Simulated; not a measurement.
The following input was run with an electronic-structure code.

```yaml
crystal:
  lattice:
    - [0.0, 3.8308575318, 3.8308575318]
    - [3.8308575318, 0.0, 3.8308575318]
    - [3.8308575318, 3.8308575318, 0.0]
  atoms:
    - { symbol: Sc, position: [0.5, 0.5, 0.5] }
    - { symbol: Sc, position: [0.75, 0.75, 0.75] }
    - { symbol: Al, position: [0.125, 0.125, 0.125] }
    - { symbol: Al, position: [0.625, 0.125, 0.125] }
    - { symbol: Al, position: [0.125, 0.625, 0.125] }
    - { symbol: Al, position: [0.125, 0.125, 0.625] }
basis:
  ecutwfc: 420
kpoints:
  mp_grid: { grid: [8, 8, 8] }
hamiltonian:
  xc: pbe
scf:
  occupations: { method: gaussian, width: 0.1 }
output:
  forces: true
  stress: true
  eigenvalues: true
```

Launched with
```bash
dft run input.yaml --threads 1 --pin off --max-ram 2560MiB --backend cpu --events-out ev --progress --plain --runs-dir out
```

These are results of DFT PBE, scalar-relativistic, plane waves, PAW, not measurements.

Part of what the program printed, abridged:

```
Pseudopotentials: kind: paw
Pseudopotential: Sc, paw, valence charge 11, recommended cutoff 420 eV (normal)
Pseudopotential: Al, paw, valence charge 3, recommended cutoff 420 eV (normal)
Functional definition: PBE
Crystal: 6 atoms, lattice volume = 112.439 Å³
Basis set: ecut = 420 eV, 2133 PW (Γ), exchange–correlation on 80×80×80 points (8 copies of the dense FFT grid, shifted against one another)
Bands: 23, of which v1, the nominal top of the filled ones, is band 17 counted from 1 (16 counted from 0)
Symmetry: 48 space group operations
Space group: Fd-3m (ITA 227), of the structure as read, at distance tolerance 4.8e-5 Å
k-points: 29 of 512
Initial density: superposition of atomic densities (neutral atoms: chi_scale 0, normalization atom), corrected by the library's trained network
Initial wavefunctions: pseudopotential atomic-orbital guess
Functional: x = pbe(κ = 0.804, μ = 0.21951497), c = pbe(β = 0.06672455)
SCF iter   1: F=—  HF=-6424.512053 eV  |F-HF|=—  |Δ(HF+E_count)|=         —  Δρ=1.67e-3  dr2=6.05e-3  ethr=1.77e-3  ⟨swp⟩=6.4  Hψ=3515  notcnv=0
SCF iter   2: F=—  HF=-6424.511451 eV  |F-HF|=—  |Δ(HF+E_count)|=   6.01e-4  Δρ=8.26e-4  dr2=1.44e-3  ethr=1.78e-5  ⟨swp⟩=1.6  Hψ=945  notcnv=0
SCF iter   3: F=—  HF=-6424.511268 eV  |F-HF|=—  |Δ(HF+E_count)|=   1.84e-4  Δρ=2.04e-4  dr2=4.64e-5  ethr=4.24e-6  ⟨swp⟩=2.0  Hψ=827  notcnv=0
SCF iter   4: F=—  HF=-6424.511216 eV  |F-HF|=—  |Δ(HF+E_count)|=   5.17e-5  Δρ=6.95e-5  dr2=9.83e-6  ethr=1.37e-7  ⟨swp⟩=3.0  Hψ=1145  notcnv=0
SCF iter   5: F=—  HF=-6424.511214 eV  |F-HF|=—  |Δ(HF+E_count)|=   1.60e-6  Δρ=1.15e-5  dr2=1.45e-7  ethr=2.89e-8  ⟨swp⟩=2.0  Hψ=804  notcnv=0
SCF iter   6: F=-6424.511214 eV  HF=-6424.511214 eV  |F-HF|=5.26e-9  |Δ(HF+E_count)|=   8.08e-9  Δρ=2.99e-6  dr2=1.18e-8  ethr=2.94e-10  ⟨swp⟩=7.6  Hψ=2521  notcnv=0
SCF 1 converged in 6 iterations: F = -6424.511214 eV  dr2 = 1.18e-8
SCF converged after 6 iterations
Free energy (F): -6424.511214 eV
Harris-Foulkes:  -6424.511214 eV  (|F-HF|=5.26e-9)
Internal energy: -6424.485047 eV  (E = F + TS)
E sigma→0 (E₀):  -6424.498131 eV
Entropy (-TS):   -0.026167 eV (-4.361 meV/atom)
Fermi energy:    8.594369 eV
--- Per-component energies (eV) ---
  E_band       = -303.401924
  E_kinetic    = 612.945357
  E_local      = -1983.353451  (includes V_loc(G=0)·N_el)
  E_nonlocal   = 206.668827
  E_hartree    = 741.121955
  E_xc         = -367.995881
  E_vxc        = -374.670805  (∫ρ·V_xc dr)
  E_paw        = -3780.889192  (= ΣΔE_a)
  E_vpaw       = -247.239630  (= ΣTr[D̂ρ^β])
  E_aug_tail   = 0.000012  (compensation charges beyond the density's cutoff)
  E_ewald      = -1852.982675
  E_smearing   = -0.026167  (= −TS)
--- Forces (eV/Å), atoms counted from 1 ---
  atom   1  Sc     0.00000000     0.00000000     0.00000000
  atom   2  Sc     0.00000000     0.00000000     0.00000000
  atom   3  Al     0.00000000     0.00000000     0.00000000
  atom   4  Al     0.00000000     0.00000000     0.00000000
  atom   5  Al     0.00000000     0.00000000     0.00000000
  atom   6  Al     0.00000000     0.00000000     0.00000000
--- Stress (GPa, compression-positive) ---
       -2.442166       0.000000       0.000000
        0.000000      -2.442166       0.000000
        0.000000       0.000000      -2.442166
  P = ⅓ Tr σ = -2.4422 GPa (-24.422 kbar)
--- Band table (eV; the first three rows and the last of 29) ---
  k-point 0: bands = ["-40.8995", "-40.8670", "-19.5632", "-19.5632", "-19.5632", "-19.4703", "-19.4703", "-19.4703", "-0.8778", "4.7201", "6.1441", "6.1441", "6.1441", "6.1691", "6.1691", "6.1691", "6.9707", "6.9707", "8.8991", "10.5902", "10.5902", "10.5902", "11.2399"]
  k-point 1: bands = ["-40.8986", "-40.8679", "-19.5649", "-19.5649", "-19.5630", "-19.4709", "-19.4686", "-19.4686", "-0.7674", "4.1814", "5.5462", "5.7209", "5.7209", "6.4588", "6.4588", "7.1201", "7.2293", "7.2293", "9.3330", "10.3176", "10.6129", "10.6129", "11.1877"]
  k-point 2: bands = ["-40.8961", "-40.8704", "-19.5687", "-19.5687", "-19.5628", "-19.4722", "-19.4649", "-19.4649", "-0.4481", "3.1623", "5.2237", "5.3461", "5.3461", "6.6151", "6.6151", "7.7679", "7.7679", "8.1022", "9.6162", "10.3381", "10.6741", "10.6741", "10.9600"]
  k-point 28: bands = ["-40.8833", "-40.8833", "-19.5850", "-19.5850", "-19.5177", "-19.5177", "-19.4499", "-19.4499", "1.2531", "1.2531", "3.7120", "3.7120", "7.0862", "7.0862", "7.1051", "7.1051", "9.0357", "9.0357", "9.6262", "9.6262", "10.4017", "10.4017", "11.6852"]
```

Self-consistency was reached.

Time: 4.8 s on 1 thread of Arm Neoverse V1, on a shared host, peak memory 0.38 GiB.